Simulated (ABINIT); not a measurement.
Runs of ABINIT 10.8.3 (patched build) on TaSe2. Symmetry: P-3m1, No. 164, trigonal system. The conventional cell has a = 3.510 Å, b = 3.510 Å, c = 6.600 Å, α = 90.00°, β = 90.00°, γ = 120.00°. Ta (site symmetry -3m) has 6 Se at 2.60 Å as nearest neighbours. Se (site symmetry 3m) is surrounded by 3 Ta at 2.60 Å. The cell is a database's computed one.

| task | level | potentials or basis | k mesh | cutoff (eV) | fine-grid cutoff | mesh quality | gap on the mesh (eV) | largest force (eV/Å) |
| --- | --- | --- | --- | --- | --- | --- | --- | --- |
| single point | LDA | JTH PAW LDA v2.0 | 7 × 7 × 3 | 408 | 816.342 eV | not flagged | none | 0.19 |
| single point | r2SCAN | JTH PAW PBE v2.0 | 4 × 4 × 2 | 490 | 979.61 eV | coarse | none | (b) |
| single point | r2SCAN | JTH PAW PBE v2.0 | 5 × 5 × 2 | 490 | 979.61 eV | coarse | none | 0.10 |
| band structure | revPBE | JTH PAW PBE v2.0 | 9 × 9 × 4 | 408 | 816.342 eV | not flagged | none | 0.36 |
| band structure | LDA | JTH PAW LDA v2.0 | 9 × 9 × 4 | 408 | 816.342 eV | not flagged | none | (a) |
| single point | PBEsol | JTH PAW PBE v2.0 | 12 × 12 × 5 | 408 | 816.342 eV | not flagged | none | 0.01 |
| band structure | LDA-PZ | JTH PAW LDA v2.0 | 9 × 9 × 4 | 408 | 816.342 eV | not flagged | none | 0.20 |
| band structure | AM05 | JTH PAW PBE v2.0 | 9 × 9 × 4 | 408 | 816.342 eV | not flagged | none | 0.07 |
| band structure | WC | JTH PAW PBE v2.0 | 9 × 9 × 4 | 408 | 816.342 eV | not flagged | none | 0.07 |
| band structure | BLYP | JTH PAW PBE v2.0 | 9 × 9 × 4 | 408 | 816.342 eV | not flagged | none | 0.55 |
| band structure | PBEsol | JTH PAW PBE v2.0 | 9 × 9 × 4 | 408 | 816.342 eV | not flagged | none | 0.03 |

Alike in all rows: no spin polarisation; cell as given; smearing fermi-dirac 0.05 eV.

Problem. Estimate the missing entries.

Solution. (a) 0.21; (b) 0.05.

Caveats: some runs use coarse meshes; the PAW data sets were made with another functional, which shifts forces and pressure a little (some runs); spin-orbit coupling is left out, which moves the levels of the heavy elements (some runs).

A k mesh can miss the band edges, and the runs leave out spin-orbit coupling on Se, Ta.

A gap of «none» marks a metal or a gap under the smearing width.

Runs at the PBE level aren't shown here.

Time and hardware: 11 timed runs behind this (inputs of 3 atoms) needed 14 to 84 s of wall time each (median 62 s), on one thread of Arm Neoverse V2. Among them: LDA single point, 14 s; LDA band structure, 55 s; PBEsol single point, 62 s; AM05 band structure, 66 s; BLYP band structure, 70 s; PBEsol band structure, 84 s. Launch command: `abinit run.abi > log 2>&1`. This isn't a like-for-like benchmark. The hosts were shared with other jobs.
